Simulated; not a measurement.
**Mn3Al: magnetic order and moments**

The task here is to estimate one member of a computed series from the others.

Method: DFT PBE, scalar-relativistic, plane waves, PAW.

1 further run of the same task is left out (set aside as unsound or not needed).

## The system as given

It takes space group Fm-3m (No. 225, cubic). The conventional cell has a = 5.716 Å, b = 5.716 Å, c = 5.716 Å, α = 90.00°, β = 90.00°, γ = 90.00°. Mn (site symmetry -43m) is surrounded by 4 Al at 2.48 Å and 4 Mn at 2.48 Å. Mn (site symmetry m-3m) has 8 Mn at 2.48 Å as nearest neighbours. Al (site symmetry m-3m) has 8 Mn at 2.48 Å as nearest neighbours.

As a file:

```cif
data_structure
_symmetry_space_group_name_H-M 'Fm-3m'
_symmetry_Int_Tables_number 225
_cell_length_a 5.7161
_cell_length_b 5.7161
_cell_length_c 5.7161
_cell_angle_alpha 90.000
_cell_angle_beta 90.000
_cell_angle_gamma 90.000
_cell_volume 186.76
loop_
_atom_site_label
_atom_site_type_symbol
_atom_site_symmetry_multiplicity
_atom_site_Wyckoff_symbol
_atom_site_fract_x
_atom_site_fract_y
_atom_site_fract_z
_atom_site_occupancy
Mn1 Mn 8 c 0.25000 0.25000 0.75000 1
Mn2 Mn 4 a 0.00000 0.00000 0.00000 1
Al1 Al 4 b 0.50000 0.00000 0.00000 1
```

The structure comes from the Materials Project (structure only); it is used as listed.

## The base input

input.yaml

```yaml
crystal:
  lattice:
    - [0.0, 2.858028, 2.858028]
    - [2.858028, 0.0, 2.858028]
    - [2.858028, 2.858028, 0.0]
  atoms:
    - { symbol: Mn, position: [0.75, 0.75, 0.75], spin: 1.22 }
    - { symbol: Mn, position: [0.25, 0.25, 0.25], spin: 1.22 }
    - { symbol: Mn, position: [0.0, 0.0, 0.0], spin: 1.05 }
    - { symbol: Al, position: [0.5, 0.5, 0.5] }
basis:
  ecutwfc: 420
kpoints:
  mp_grid: { grid: [12, 12, 12] }
hamiltonian:
  xc: pbe
scf:
  occupations: { method: gaussian, width: 0.1 }
output:
  forces: true
  stress: true
  eigenvalues: true
  populations: true
  write_density: true
  write_potential: true
  elf: true
  volumetric_format: npy
magnetization:
  spin_polarized: true
```

It was run beforehand and gave: -3058.5617 eV/atom at zero smearing, pressure -0.51 GPa, largest force 0.000 eV/Å, no gap on the mesh, site moments Mn +1.02 (×2), Mn +0.87 μB, in 13 SCF cycles and 20 s.

Set-up of the first run:

input.yaml

```yaml
crystal:
  lattice:
    - [0.0, 2.858028, 2.858028]
    - [2.858028, 0.0, 2.858028]
    - [2.858028, 2.858028, 0.0]
  atoms:
    - { symbol: Mn, position: [0.75, 0.75, 0.75] }
    - { symbol: Mn, position: [0.25, 0.25, 0.25] }
    - { symbol: Mn, position: [0.0, 0.0, 0.0] }
    - { symbol: Al, position: [0.5, 0.5, 0.5] }
basis:
  ecutwfc: 420
kpoints:
  mp_grid: { grid: [12, 12, 12] }
hamiltonian:
  xc: pbe
scf:
  occupations: { method: gaussian, width: 0.1 }
  lower_state_search: "off"
output:
  forces: true
  stress: true
  eigenvalues: true
```

Started as:

```console
dft run input.yaml --threads 1 --pin off --max-ram 2560MiB --backend cpu --events-out ev --progress --plain --runs-dir out
```

Among the steps run: Magnetic start: no spin polarisation; Magnetic start: ferromagnetic; Start: large parallel starting moments; Start: ferrimagnetic in the cell, signs ++-; Magnetic start: ferrimagnetic in the cell, signs +-+; Start: antiferromagnetic, doubled cell, propagation vector (0, 0, 1/2); Start: antiferromagnetic, doubled cell, propagation vector (0, 1/2, 1/2); Magnetic start: small parallel starting moments.

One table of the session follows, with a row left open; its other results are not shown here.

It belongs to the step «Which state is lowest». 

```
                                                            start  energy above the lowest (meV/atom)
                             ferrimagnetic in the cell, signs ++-                                0.00
  antiferromagnetic, doubled cell, propagation vector (0, 0, 1/2)                                40.2
antiferromagnetic, doubled cell, propagation vector (0, 1/2, 1/2)                                   ?
                                                    ferromagnetic                                54.5
                                  large parallel starting moments                                54.5
                             ferrimagnetic in the cell, signs +-+                                54.5
                                  small parallel starting moments                                54.5
                                                          no spin                                83.0
```

Q: Estimate the row for antiferromagnetic, doubled cell, propagation vector (0, 1/2, 1/2) from the others.

**Answer.** energy above the lowest (meV/atom): 46.3. In the column «energy above the lowest (meV/atom)» it lies between antiferromagnetic, doubled cell, propagation vector (0, 0, 1/2) (40.2) and ferromagnetic (54.5).

To keep in mind: Warnings in the runs' records: seeded moment not kept.

Cost: 9 of the runs behind this (PBE single point; inputs of 4 to 8 atoms) took 3.7 s to 2.8 min of wall time each (median 21 s), on one thread of AMD EPYC 9R45 (Zen 5) or Arm Neoverse V2. The hosts were shared with other jobs. The program was a development build.
